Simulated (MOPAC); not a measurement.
# PM6 run of C5H5N (pyridine)

We compute a structure relaxation of C5H5N (pyridine). 

Program for the calculation: MOPAC 23.2.5.

7 further runs of the same task are left out: 7 set aside as unsound or not needed.

## Step 1: Starting point

The species is C5H5N (11 atoms), meant as a singlet with charge 0. As SMILES, `c1ccncc1`. All atoms were displaced at random from a relaxed shape. The run starts from this shape.

Bond lengths: C1–C2 1.404 Å, C2–C3 1.372 Å, C3–N4 1.339 Å, N4–C5 1.336 Å, C1–C6 1.388 Å, C5–C6 1.355 Å, C1–H7 1.093 Å, C2–H8 1.089 Å, C3–H9 1.080 Å, C5–H10 1.105 Å, C6–H11 1.081 Å. Some angles: C1–C2–C3 119.3°, C2–C1–C6 116.7°, C2–C3–N4 123.4°, C3–N4–C5 116.6°, N4–C5–C6 124.2°, C1–C6–C5 119.8°, C1–C2–H8 120.9°, C3–C2–H8 119.9°, C2–C1–H7 121.4°, C6–C1–H7 121.9°.

## Step 2: A geometry optimisation at PM6

File mol.mop:

```
PM6 GNORM=0.02 CYCLES=300 BONDS DISP GRADIENTS AUX(PRECISION=6) T=10M THREADS=1
C5H5N

C     -0.685236 +1    -0.763632 +1    -0.623509 +1
C     -0.418293 +1    -0.960894 +1     0.740446 +1
C      0.365294 +1    -0.053881 +1     1.408417 +1
N      0.889096 +1     1.034765 +1     0.830139 +1
C      0.653676 +1     1.190352 +1    -0.475307 +1
C     -0.110745 +1     0.352204 +1    -1.217029 +1
H     -1.288880 +1    -1.474618 +1    -1.194140 +1
H     -0.816793 +1    -1.826555 +1     1.268306 +1
H      0.555546 +1    -0.167731 +1     2.465497 +1
H      1.115921 +1     2.094191 +1    -0.912596 +1
H     -0.284078 +1     0.521370 +1    -2.270532 +1
```

The run is started by

```
$ mopac mol.mop
```

Q: Predict the results. Wanted: total energy at the end; dipole moment; HOMO energy; LUMO energy; HOMO–LUMO gap; heat of formation.

Answer, from the run:

Level: PM6.

| quantity | value |
| --- | --- |
| total energy at the end | -31.56665 Eh |
| dipole moment | 2.35 D |
| HOMO energy | -10.10 eV |
| LUMO energy | -0.15 eV |
| HOMO–LUMO gap | 9.95 eV |
| heat of formation | 33.9 kcal/mol |

**Reading.** At the final geometry: Bond lengths: C1–C2 1.398 Å, C2–C3 1.405 Å, C3–N4 1.359 Å, N4–C5 1.359 Å, C1–C6 1.398 Å, C5–C6 1.405 Å, C1–H7 1.090 Å, C2–H8 1.087 Å, C3–H9 1.096 Å, C5–H10 1.096 Å, C6–H11 1.087 Å. Some angles: C1–C2–C3 118.6°, C2–C1–C6 119.3°, C2–C3–N4 122.7°, C3–N4–C5 118.0°, N4–C5–C6 122.7°, C1–C6–C5 118.6°, C1–C2–H8 120.9°, C3–C2–H8 120.5°, C2–C1–H7 120.3°, C6–C1–H7 120.3°. The optimisation took 42 steps and changed the energy by -0.174 eV. Experiment gives 2.19 D for the dipole moment (NIST CCCBDB), so the computed value is 0.16 D (7 %) too high. The measured heat of formation at 298 K is 33.6 kcal/mol (CRC Handbook of Chemistry and Physics); the method is off by +0.4 kcal/mol.

**Sources of the measured values.**

NIST CCCBDB quotes, for the gas: dipole moment 2.19 D.

CRC Handbook of Chemistry and Physics quotes, for the gas at 298.15 K: heat of formation 33.6 kcal/mol.

Run time: the MOPAC run behind this (11 atoms in its input) took 0.14 s on one thread of Arm Neoverse N1. The host was shared with other jobs, which can slow a run.
